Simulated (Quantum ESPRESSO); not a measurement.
TiPd under changes of volume

One of the cells (16.079 Å³/atom); the others are scaled copies at fixed shape and fractional positions:

```
Pd Ti
1.0
     3.18000    0.00000    0.00000
     0.00000    3.18000    0.00000
     0.00000    0.00000    3.18000
Pd Ti
1 1
Direct
  0.00000 0.00000 0.00000
  0.50000 0.50000 0.50000
```

- Program: Quantum ESPRESSO 7.5
- Functional: PBEsol
- Potentials or basis: GBRV 1.5 PBEsol
- Cutoff: 612 eV
- Density cutoff: 4898 eV
- k mesh: 8 × 8 × 8
- Occupations: fermi-dirac, width 0.05 eV
- Spin: no spin polarisation

```csv
volume (Å³/atom),energy over the lowest point (meV/atom),pressure (GPa)
15.114,2.60,3.0
15.436,0.00,-0.7
15.757,4.48,-4.0
16.079,?,?
16.400,31.61,-9.6
16.722,52.99,-11.9
17.043,78.80,-14.0
```

What does the run at 16.079 Å³/atom give?

Energy over the lowest point 15.24 meV/atom; pressure -7.0 GPa.

Worked out: A Birch-Murnaghan fit of order 3 (a polynomial in V^(-2/3)) to the other rows has its minimum at 15.39 Å³/atom with B0 = V·E''(V) = 171 GPa and B' = 4.5. It gives 15.25 meV/atom at 16.079 Å³/atom, against the run's 15.24, and -dE/dV = -6.8 GPa, against -7.0.

Energies are extrapolated to zero smearing.

Time and hardware: 7 timed runs behind this (PBEsol single point; inputs of 2 atoms) took 11 to 18 s of wall time each (median 13 s), on 2 MPI ranks of Arm Neoverse V2. Launch command: `OMP_NUM_THREADS=1 mpirun -n 2 pw.x -nk 2 -in pw.in > pw.out`. The hosts were shared with other jobs.
